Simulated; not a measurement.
# ScAs (Fm-3m): further runs, part 2 of 2

**3. Band structure, LDA, spin-orbit coupling, no magnetisation (atoms moved at random, drawn with an rms of 0.15 Å)**

Input file run.py:

```python
import json

import numpy as np

import dft as az

calculation = (
    az.Crystal.from_extxyz("ScAs.xyz")
    .calculation()
    .kpoints(7, 7, 7)
    .functional("lda")
    .pseudopotentials(kind="paw_fr")
    .spin("noncollinear", soc=True)
    .scf(extra_bands=6)
    .occupations(method="gaussian", width=0.01)
    .band_structure(path=(((0.0, 0.0, 0.0), (0.5, 0.0, 0.5), (0.5, 0.25, 0.75), (0.375, 0.375, 0.75), (0.0, 0.0,
        0.0), (0.5, 0.5, 0.5), (0.625, 0.25, 0.625), (0.5, 0.25, 0.75), (0.5, 0.5, 0.5), (0.375, 0.375, 0.75)),
        ((0.625, 0.25, 0.625), (0.5, 0.0, 0.5))), intervals=14)
    .density()
    .potential()
    .output_files(volumetric_format="npy")
    .electron_localization_function()
    .forces()
    .stress()
    .band_table(publish=True)
)
outcome = calculation.run(threads=2, events_out="events.jsonl")

report = outcome.report
for line in open("events.jsonl"):
    event = json.loads(line)
    if event["event"] == "scf_iter":
        d = event["data"]
        print(f"SCF {d['iter']:3d}  HF = {d['harris_foulkes_ev']:.6f} eV  dr2 = {d['dr2_ev']:.2e} eV")
    elif event["event"] in ("relax_step", "md_step"):
        d = event["data"]
        print(f"{event['event']} {d['step']:3d}  E = {d['lagrangian_ev']:.6f} eV")
np.set_printoptions(precision=5, suppress=True, linewidth=110)
print("converged:", report["converged"], "after", report["n_iterations"], "iterations")
print(f"free energy {report['free_energy_ev']:.6f} eV, Fermi level {report['fermi_energy_ev']:.4f} eV")
for key in ("band_edges_ev", "magnetization_mub", "site_moments_mub", "site_moments_nc_mub", "forces_ev_ang",
                "stress_gpa", "kpoints_frac", "eigenvalues_ev"):
    if report.get(key) is not None:
        print(key, np.array(report[key]), sep="\n")
```

Input file ScAs.xyz:

```xyz
2
Lattice="0.0000000000 2.7320000000 2.7320000000 2.7320000000 0.0000000000 2.7320000000 2.7320000000 2.7320000000 0.0000000000" Properties=species:S:1:pos:R:3 pbc="T T T"
As     2.7163975480      2.7517195760      2.7530282040
Sc     0.0191895680     -0.0087396680     -0.1194403080
```

Potentials or basis: built-in PAW.

Run with:

```sh
python run.py
```

The log of the run:

```text
DeckWarning: basis.ecutwfc = 420 eV, auto-derived from the records' recommended cutoffs: set by As (normal level)
PlacementWarning: RAYON_NUM_THREADS=2 ignored (pool sized by the plan → 2); use plan(threads=…)
SCF   1  HF = -6865.814040 eV  dr2 = 4.96e-01 eV
SCF   2  HF = -6865.733594 eV  dr2 = 1.96e-01 eV
SCF   3  HF = -6865.687894 eV  dr2 = 2.71e-02 eV
SCF   4  HF = -6865.681758 eV  dr2 = 1.61e-04 eV
SCF   5  HF = -6865.681863 eV  dr2 = 2.39e-05 eV
SCF   6  HF = -6865.681874 eV  dr2 = 9.23e-07 eV
SCF   7  HF = -6865.681873 eV  dr2 = 9.40e-08 eV
converged: True after 7 iterations
free energy -6865.681873 eV, Fermi level 10.6196 eV
magnetization_mub
0.0
site_moments_nc_mub
[[0. 0. 0.]
 [0. 0. 0.]]
forces_ev_ang
[[ 0.17835 -0.14577 -0.78393]
 [-0.17836  0.14578  0.78396]]
stress_gpa
[[-5.13161  0.03981  0.18915]
 [ 0.03981 -5.17903 -0.15394]
 [ 0.18915 -0.15394 -3.13684]]
kpoints_frac
[[ 0.       0.       0.     ]
 [ 0.       0.       0.14286]
 [ 0.       0.       0.28571]
 [ 0.       0.       0.42857]
 [ 0.       0.14286  0.     ]
 [ 0.       0.14286  0.14286]
 [ 0.       0.14286  0.28571]
 [ 0.       0.14286  0.42857]
 [ 0.       0.14286 -0.42857]
 [ 0.       0.14286 -0.28571]
 [ 0.       0.14286 -0.14286]
 [ 0.       0.28571  0.     ]
 [ 0.       0.28571  0.14286]
 [ 0.       0.28571  0.28571]
 [ 0.       0.28571  0.42857]
 [ 0.       0.28571 -0.42857]
 [ 0.       0.28571 -0.28571]
 [ 0.       0.28571 -0.14286]
 [ 0.       0.42857  0.     ]
 [ 0.       0.42857  0.14286]
 [ 0.       0.42857  0.28571]
 [ 0.       0.42857  0.42857]
 [ 0.       0.42857 -0.42857]
 [ 0.       0.42857 -0.28571]
 [ 0.       0.42857 -0.14286]
 [ 0.14286  0.       0.     ]
 [ 0.14286  0.       0.14286]
 [ 0.14286  0.       0.28571]
 [ 0.14286  0.       0.42857]
 [ 0.14286  0.      -0.42857]
 [ 0.14286  0.      -0.28571]
 [ 0.14286  0.      -0.14286]
 [ 0.14286  0.14286  0.     ]
 [ 0.14286  0.14286  0.14286]
 [ 0.14286  0.14286  0.28571]
 [ 0.14286  0.14286  0.42857]
 [ 0.14286  0.14286 -0.42857]
 [ 0.14286  0.14286 -0.28571]
 [ 0.14286  0.14286 -0.14286]
 [ 0.14286  0.28571  0.     ]
 [ 0.14286  0.28571  0.14286]
 [ 0.14286  0.28571  0.28571]
 [ 0.14286  0.28571  0.42857]
[... 96 lines left out ...]
 [ 0.42857  0.28571  0.28571]
 [ 0.42857  0.28571  0.42857]
 [ 0.42857  0.28571 -0.42857]
 [ 0.42857  0.28571 -0.28571]
 [ 0.42857  0.28571 -0.14286]
 [ 0.42857  0.42857  0.     ]
 [ 0.42857  0.42857  0.14286]
 [ 0.42857  0.42857  0.28571]
 [ 0.42857  0.42857  0.42857]
 [ 0.42857  0.42857 -0.42857]
 [ 0.42857  0.42857 -0.28571]
 [ 0.42857  0.42857 -0.14286]
 [ 0.42857 -0.42857  0.     ]
 [ 0.42857 -0.42857  0.14286]
 [ 0.42857 -0.42857  0.28571]
 [ 0.42857 -0.42857  0.42857]
 [ 0.42857 -0.42857 -0.42857]
 [ 0.42857 -0.42857 -0.28571]
 [ 0.42857 -0.42857 -0.14286]
 [ 0.42857 -0.28571  0.     ]
 [ 0.42857 -0.28571  0.14286]
 [ 0.42857 -0.28571  0.28571]
 [ 0.42857 -0.28571  0.42857]
 [ 0.42857 -0.28571 -0.42857]
 [ 0.42857 -0.28571 -0.28571]
 [ 0.42857 -0.28571 -0.14286]
 [ 0.42857 -0.14286  0.     ]
 [ 0.42857 -0.14286  0.14286]
 [ 0.42857 -0.14286  0.28571]
 [ 0.42857 -0.14286  0.42857]
 [ 0.42857 -0.14286 -0.42857]
 [ 0.42857 -0.14286 -0.28571]
 [ 0.42857 -0.14286 -0.14286]]
eigenvalues_ev
[[-38.27232 -38.27232 -24.38522 ...  12.07559  12.24537  12.24537]
 [-38.27081 -38.2708  -24.38536 ...  12.00662  12.34157  12.36968]
 [-38.2674  -38.2674  -24.38551 ...  12.5361   12.72025  12.72836]
 ...
 [-38.26243 -38.26243 -24.38474 ...  13.38427  13.47614  13.4804 ]
 [-38.26317 -38.26317 -24.385   ...  13.19411  13.51845  13.52222]
 [-38.26377 -38.26377 -24.3851  ...  13.13931  13.4861   13.4912 ]]
```

bands.tsv:

```text
[... 163 lines left out ...]
```

It took 37 s on 2 threads of Arm Neoverse V2, shared host; peak memory 0.8 GiB.

Results:

| Property | Result |
| --- | --- |
| Free energy | -6865.6819 eV |
| Pressure | -4.5 GPa |
| Largest force | 0.817 eV/Å |
| Band gap on the k mesh | none (metal or under the smearing width) |

Forces in eV/Å, atoms in the order of the input:
```
As   0.178 -0.146 -0.784
Sc  -0.178  0.146  0.784
```

Stress tensor (GPa, compression positive):
```
-5.13  0.04  0.19
 0.04 -5.18 -0.15
 0.19 -0.15 -3.14
```

Levels at the corners of the path, in eV from the Fermi level:
| point | band 22 | band 23 | band 24 | band 25 | band 26 | band 27 | band 28 | band 29 | band 30 | band 31 |
| --- | --- | --- | --- | --- | --- | --- | --- | --- | --- | --- |
| Γ | 0.46 | 0.65 | 0.65 | 0.71 | 0.71 | 1.10 | 1.10 | 1.46 | 1.46 | 1.63 |
| X | -3.50 | -1.12 | -1.12 | -0.77 | -0.77 | -0.05 | -0.05 | 2.28 | 2.28 | 2.99 |
| W | -2.86 | -2.78 | -2.78 | -2.26 | -2.21 | 2.19 | 2.19 | 2.31 | 2.31 | 2.99 |
| K | -3.16 | -2.93 | -2.92 | -1.36 | -1.35 | 1.22 | 1.22 | 2.73 | 2.73 | 2.98 |
| Γ | 0.46 | 0.65 | 0.65 | 0.71 | 0.71 | 1.10 | 1.10 | 1.46 | 1.46 | 1.63 |
| L | -4.67 | -1.83 | -1.83 | -1.71 | -1.71 | 2.57 | 2.57 | 2.58 | 2.58 | 3.01 |
| U | -3.19 | -2.95 | -2.93 | -1.36 | -1.33 | 1.19 | 1.20 | 2.74 | 2.74 | 3.10 |
| W | -2.86 | -2.78 | -2.78 | -2.26 | -2.21 | 2.19 | 2.19 | 2.31 | 2.31 | 2.99 |
| L | -4.67 | -1.83 | -1.83 | -1.71 | -1.71 | 2.57 | 2.57 | 2.58 | 2.58 | 3.01 |
| K | -3.16 | -2.93 | -2.92 | -1.36 | -1.35 | 1.22 | 1.22 | 2.73 | 2.73 | 2.98 |
| U | -3.19 | -2.95 | -2.93 | -1.36 | -1.33 | 1.19 | 1.20 | 2.74 | 2.74 | 3.10 |
| X | -3.50 | -1.12 | -1.12 | -0.77 | -0.77 | -0.05 | -0.05 | 2.28 | 2.28 | 2.99 |

**4. Density of states, LC-wPBE+D3(BJ)**

Input file run.py:

```python
import json

import ase.io
import numpy as np

import dft as az

atoms = ase.io.read("ScAs.xyz")

calculation = (
    az.Crystal.from_ase(atoms)
    .calculation()
    .kpoints(4, 4, 4)
    .functional("lc_wpbe", dispersion="d3bj")
    .pseudopotentials(kind="nc", accuracy="standard")
    .scf(extra_bands=6, lower_state_search="full")
    .occupations(method="gaussian", width=0.025)
    .density_of_states(energy_step=0.05, projected=False)
    .forces()
    .stress()
    .band_table(publish=True)
)
outcome = calculation.run(threads=2, events_out="events.jsonl")

report = outcome.report
for line in open("events.jsonl"):
    event = json.loads(line)
    if event["event"] == "scf_iter":
        d = event["data"]
        print(f"SCF {d['iter']:3d}  HF = {d['harris_foulkes_ev']:.6f} eV  dr2 = {d['dr2_ev']:.2e} eV")
    elif event["event"] in ("relax_step", "md_step"):
        d = event["data"]
        print(f"{event['event']} {d['step']:3d}  E = {d['lagrangian_ev']:.6f} eV")
np.set_printoptions(precision=5, suppress=True, linewidth=110)
print("converged:", report["converged"], "after", report["n_iterations"], "iterations")
print(f"free energy {report['free_energy_ev']:.6f} eV, Fermi level {report['fermi_energy_ev']:.4f} eV")
for key in ("band_edges_ev", "magnetization_mub", "site_moments_mub", "site_moments_nc_mub", "forces_ev_ang",
                "stress_gpa"):
    if report.get(key) is not None:
        print(key, np.array(report[key]), sep="\n")
```

Input file ScAs.xyz:

```xyz
2
Lattice="0.0000000000 2.7320000000 2.7320000000 2.7320000000 0.0000000000 2.7320000000 2.7320000000 2.7320000000 0.0000000000" Properties=species:S:1:pos:R:3 pbc="T T T"
As     2.7320000000      2.7320000000      2.7320000000
Sc     0.0000000000      0.0000000000      0.0000000000
```

Potentials or basis: as the typed override names.

Run with:

```sh
python run.py
```

The log of the run:

```text
DeckWarning: basis.ecutwfc = 1142.878222 eV, auto-derived from the records' recommended cutoffs: set by As (normal level)
DeckWarning: output.stress: scf.convergence.dr2_threshold = 1e-7 eV (the SCF's general default) is looser than the 2e-10 eV advised for a printed stress (1e-10 eV for each atom of the cell: 2). What an SCF threshold leaves in a stress goes as its square root, and in the free energy as the threshold itself, and one threshold admits the most on a small cell: of the crystals measured, under no hybrid functional and no lock of the mo [...]
DeckWarning: output.stress: scf.exx.energy_threshold = 1e-6 eV is looser than the 2e-8 eV advised for a stress under a hybrid functional (1e-8 eV for each atom of the cell: 2). Every SCF of the exchange loop can meet its threshold on dr2 while the loop round them stops early: no threshold on dr2 bounds what that leaves in the stress. Set scf.exx.energy_threshold to 2e-8 eV or tighter. The threshold is the loop's pass mark: a loop [...]
PlacementWarning: RAYON_NUM_THREADS=2 ignored (pool sized by the plan → 2); use plan(threads=…)
RunWarning: exact exchange: the outer loop ended, and the stability of its state was analysed, under rotations of its orbitals and changes of its fillings together. The lowest eigenvalue found of rotations that keep the two spins' orbitals equal, over as many bands as the memory budget has room for, of which more may lower it, is 0.3416 (under 0 the state is a saddle), and the free energy along its eigenvector was not looked at, [...]
RunWarning: the run's test did not read this state for a lower one beside it: it (scf.lower_state_search) could not run: none is made behind a hybrid's exchange loop. Unless the input asks for full, this is told because the loop converged slowly or on levels that share electrons, as it can near a lower state, or, on datasets made for the crystal, because a semilocal run would test such a close: compare a single point with starti [...]
SCF   1  HF = -4207.334562 eV  dr2 = 7.70e-01 eV
SCF   2  HF = -4207.204305 eV  dr2 = 3.15e-01 eV
SCF   3  HF = -4207.136832 eV  dr2 = 2.57e-02 eV
SCF   4  HF = -4207.138091 eV  dr2 = 1.19e-03 eV
SCF   5  HF = -4207.138439 eV  dr2 = 4.97e-05 eV
SCF   6  HF = -4207.138535 eV  dr2 = 2.74e-06 eV
SCF   7  HF = -4207.138535 eV  dr2 = 6.16e-08 eV
SCF   1  HF = -4148.539408 eV  dr2 = 2.28e-01 eV
SCF   2  HF = -4148.449506 eV  dr2 = 4.62e-02 eV
SCF   3  HF = -4148.447849 eV  dr2 = 4.34e-02 eV
[... 9 lines left out ...]
SCF   1  HF = -4148.617509 eV  dr2 = 2.58e-02 eV
SCF   2  HF = -4148.607400 eV  dr2 = 1.23e-03 eV
SCF   3  HF = -4148.608827 eV  dr2 = 3.84e-04 eV
SCF   4  HF = -4148.608885 eV  dr2 = 7.10e-05 eV
SCF   5  HF = -4148.608919 eV  dr2 = 1.96e-05 eV
SCF   6  HF = -4148.608910 eV  dr2 = 4.84e-07 eV
SCF   1  HF = -4148.608915 eV  dr2 = 1.60e-07 eV
SCF   2  HF = -4148.608915 eV  dr2 = 7.40e-08 eV
SCF   3  HF = -4148.608915 eV  dr2 = 5.92e-08 eV
SCF   4  HF = -4148.608915 eV  dr2 = 1.09e-08 eV
converged: True after 10 iterations
free energy -4148.608915 eV, Fermi level 11.3974 eV
band_edges_ev
[10.00111 12.79364]
magnetization_mub
0.0
forces_ev_ang
[[ 0.  0. -0.]
 [-0.  0. -0.]]
stress_gpa
[[-5.99436  0.       0.     ]
 [-0.      -5.99436 -0.     ]
 [-0.      -0.      -5.99436]]
```

engine_input.yaml:

```text
crystal:
  lattice:
    - [0.0, 2.732, 2.732]
    - [2.732, 0.0, 2.732]
    - [2.732, 2.732, 0.0]
  atoms:
    - { symbol: As, position: [0.5, 0.5, 0.5] }
    - { symbol: Sc, position: [0.0, 0.0, 0.0] }
kpoints:
  mp_grid:
    grid: [4, 4, 4]
hamiltonian:
  xc: lc_wpbe
  dispersion: d3bj
  pseudopotentials:
    kind: nc
    accuracy: standard
scf:
  n_extra_bands: 6
  lower_state_search: full
  occupations:
    method: gaussian
    width: 0.025
output:
  dos:
    de: 0.05
    projected: false
  forces: true
  stress: true
  eigenvalues: true
```

Wall time 66 s (2 threads of Arm Neoverse V2, shared host); peak memory 1.5 GiB.

Results:

```yaml
Free_energy: -4148.6089 eV
Pressure: -6.0 GPa
Band_gap_on_the_k_mesh: 2.79 eV, indirect (least direct gap 4.70 eV)
```

States per cell in windows of 1 eV (zero at the valence-band top; states under -8 eV left out):
```csv
from (eV),total
-8.0,0.19
-7.0,1.32
-6.0,0.52
-5.0,1.35
-4.0,1.90
-3.0,0.58
-2.0,0.12
-1.0,0.02
0.0,0.00
1.0,0.00
2.0,0.00
3.0,0.07
4.0,0.40
5.0,1.54
6.0,2.40
7.0,3.89
```

Caveat: the k mesh is coarse (spacing up to 0.50 Å⁻¹), so the values aren't converged, least of all with exact exchange; the thresholds are loose for stress. A k mesh can miss the band edges.

**5. Band structure, revPBE+D3(BJ), collinear spin, antiferromagnetic start**

run.py: that of step 4 with these lines changed.

```diff
@@ -7,3 +7,5 @@
 
-atoms = ase.io.read("ScAs.xyz")
+atoms = ase.io.read("ScAs.cif")
+atoms.info.pop("occupancy", None)
+atoms.set_initial_magnetic_moments([0.5, -0.5, 0.5, -0.5, 0.0, 0.0, 0.0, 0.0])
 
@@ -12,8 +14,10 @@
     .calculation()
-    .kpoints(4, 4, 4)
-    .functional("lc_wpbe", dispersion="d3bj")
-    .pseudopotentials(kind="nc", accuracy="standard")
-    .scf(extra_bands=6, lower_state_search="full")
-    .occupations(method="gaussian", width=0.025)
-    .density_of_states(energy_step=0.05, projected=False)
+    .kpoints(5, 5, 5)
+    .functional("revpbe", dispersion="d3bj")
+    .pseudopotentials(kind="paw", level="accurate")
+    .spin("collinear")
+    .scf(extra_bands=20)
+    .occupations(method="methfessel_paxton", width=0.1)
+    .band_structure(path=(((0.0, 0.0, 0.0), (0.0, 0.5, 0.0), (0.5, 0.5, 0.0), (0.0, 0.0, 0.0), (0.5, 0.5, 0.5),
+        (0.0, 0.5, 0.0)), ((0.5, 0.5, 0.0), (0.5, 0.5, 0.5))), intervals=10)
     .forces()
```

Changes to ScAs.cif since step 2:

```diff
@@ -1,5 +1,5 @@
 data_ScAs
-_cell_length_a 5.53590298
-_cell_length_b 5.53590298
-_cell_length_c 5.53590298
+_cell_length_a 5.46400000
+_cell_length_b 5.46400000
+_cell_length_c 5.46400000
 _cell_angle_alpha 90.00000000
```

Potentials or basis: built-in PAW accurate.

Run with:

```sh
python run.py
```

It took 53 s on 2 threads of Arm Neoverse V2, shared host; peak memory 2.4 GiB.

It converged, with:

```
Free energy            : -28015.0331 eV
Pressure               : -4.4 GPa
Band gap on the k mesh : none (metal or under the smearing width)
Net moment             : 0.00 μB per cell
Absolute moment        : 0.00 μB per cell
```

Levels at the corners of the path, in eV from the Fermi level:
Spin up:
| point | band 48 | band 49 | band 50 | band 51 | band 52 | band 53 | band 54 | band 55 | band 56 | band 57 |
| --- | --- | --- | --- | --- | --- | --- | --- | --- | --- | --- |
| Γ | -1.00 | -1.00 | -0.55 | -0.55 | -0.55 | 0.87 | 0.87 | 0.87 | 0.99 | 0.99 |
| X | -2.48 | -0.70 | -0.70 | -0.70 | -0.70 | 0.12 | 0.12 | 1.70 | 1.70 | 2.20 |
| M | -2.43 | -1.84 | -1.84 | -1.84 | -1.84 | 1.99 | 1.99 | 1.99 | 1.99 | 2.50 |
| Γ | -1.00 | -1.00 | -0.55 | -0.55 | -0.55 | 0.87 | 0.87 | 0.87 | 0.99 | 0.99 |
| R | -1.99 | -1.99 | -1.99 | -1.99 | -1.99 | 2.50 | 2.50 | 2.50 | 2.50 | 2.50 |
| X | -2.48 | -0.70 | -0.70 | -0.70 | -0.70 | 0.12 | 0.12 | 1.70 | 1.70 | 2.20 |
| M | -2.43 | -1.84 | -1.84 | -1.84 | -1.84 | 1.99 | 1.99 | 1.99 | 1.99 | 2.50 |
| R | -1.99 | -1.99 | -1.99 | -1.99 | -1.99 | 2.50 | 2.50 | 2.50 | 2.50 | 2.50 |
Spin down:
| point | band 50 | band 51 | band 52 | band 53 | band 54 | band 55 |
| --- | --- | --- | --- | --- | --- | --- |
| Γ | -0.55 | -0.55 | -0.55 | 0.87 | 0.87 | 0.87 |
| X | -0.70 | -0.70 | -0.70 | 0.12 | 0.12 | 1.70 |
| M | -1.84 | -1.84 | -1.84 | 1.99 | 1.99 | 1.99 |
| Γ | -0.55 | -0.55 | -0.55 | 0.87 | 0.87 | 0.87 |
| R | -1.99 | -1.99 | -1.99 | 2.50 | 2.50 | 2.50 |
| X | -0.70 | -0.70 | -0.70 | 0.12 | 0.12 | 1.70 |
| M | -1.84 | -1.84 | -1.84 | 1.99 | 1.99 | 1.99 |
| R | -1.99 | -1.99 | -1.99 | 2.50 | 2.50 | 2.50 |

Caveat: the potentials were made for another functional, which shifts forces and pressure; pairwise dispersion overbinds metals, which lowers pressure and volume; the starting moments weren't kept.

**6. Summary**

```tsv
task	level	potentials or basis	spin	U	cell	k mesh	cutoff (eV)	smearing	hubbard projectors	double counting	points for each segment of the path	conventional	other keys	mesh quality	gap on the mesh (eV)	pressure (GPa)
electric field gradients	PBE+U	built-in PAW	SOC, no magnetisation	Sc d U = 7 eV	volume scaled by 1.04	8 × 8 × 8	420	cold 0.1 eV	atomic	amf	-	-	-	not flagged	none	-0.5
band structure	LDA	built-in PAW	SOC, no magnetisation	-	atoms moved at random, drawn with an rms of 0.15 Å	7 × 7 × 7	420	gaussian 0.01 eV	-	-	14	-	-	not flagged	none	-4.5
density of states	LC-wPBE+D3(BJ)	as the typed override names	off	-	as given	4 × 4 × 4	1143	gaussian 0.025 eV	-	-	-	-	hamiltonian.pseudopotentials = kind nc, accuracy standard; …	coarse	2.79	-6.0
band structure	revPBE+D3(BJ)	built-in PAW accurate	collinear, antiferromagnetic start	-	as given	5 × 5 × 5	920	methfessel-paxton 0.1 eV	-	-	10	yes	-	not flagged	none	-4.4
```

Caveats: some runs use coarse meshes; U without spin polarisation on a metal has little footing (some runs); the U is typed as a test and isn't derived for this compound (some runs); the thresholds are loose for stress (some runs); the potentials were made for another functional, which shifts forces and pressure (some runs); pairwise dispersion overbinds metals, which lowers pressure and volume (some runs); the starting moments weren't kept (some runs).

Absolute energies hang on the potentials; compare differences alone.
